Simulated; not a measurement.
Crystal: BaP2Rh2.

```
Ba Rh P
1.0
    -1.97503    1.97503    6.39543
     1.97503   -1.97503    6.39543
     1.97503    1.97503   -6.39543
Ba Rh P
1 2 2
Direct
  0.00000 0.00000 0.00000
  0.25000 0.75000 0.50000
  0.75000 0.25000 0.50000
  0.34907 0.34907 0.00000
  0.65093 0.65093 0.00000
```

The cell is a database's computed one.

| Property | Result |
| --- | --- |
| Program | unnamed code |
| Task | relaxation of cell and atoms |
| Functional | PBE |
| Dispersion | D4 |
| Potentials or basis | built-in PAW |
| Cutoff | 420 eV (not typed: the program's choice for these potentials) |
| k mesh | 9 × 9 × 9 |
| Occupations | fermi-dirac, width 0.05 eV |
| Spin | no spin polarisation |

At the start: volume 19.96 Å³/atom.

Question: How do energy, volume and symmetry change on relaxing?

Answer: It ends after 5 steps and the volume is 19.27 Å³/atom (-3.5 %); space group I4/mmm (No. 139, to 0.05 Å).

The path:
| step | energy change (eV) | largest force (eV/Å) | volume (Å³) |
| --- | --- | --- | --- |
| 1 | 0.0000 | 0.3424 | 99.79 |
| 2 | -0.0284 | 0.2098 | 94.40 |
| 3 | -0.0419 | 0.0080 | 96.48 |
| 4 | -0.0420 | 0.0008 | 96.34 |
| 5 | -0.0411 | 0.0005 | 96.34 |

Final structure:
```
Ba Rh P
1.0
    -1.95837    1.95837    6.27984
     1.95837   -1.95837    6.27984
     1.95837    1.95837   -6.27984
Ba Rh P
1 2 2
Direct
  0.00000 0.00000 0.00000
  0.25000 0.75000 0.50000
  0.75000 0.25000 0.50000
  0.35299 0.35299 0.00000
  0.64701 0.64701 0.00000
```

Caveat: the plane-wave basis is chosen anew once the cell has moved, so the energies of steps on either side of that aren't comparable.

Time and hardware: the PBE+D4 cell relaxation behind this (5 atoms in its input) took 21 s (wall time) on 2 threads of Intel Xeon Platinum 8488C (Sapphire Rapids), with a peak memory of 0.67 GiB. Launch command: `dft run input.yaml --threads 2 --pin off --max-ram 5632MiB --backend cpu --events-out ev --progress --plain --runs-dir out`. The host was shared with other jobs. The program was a development build.
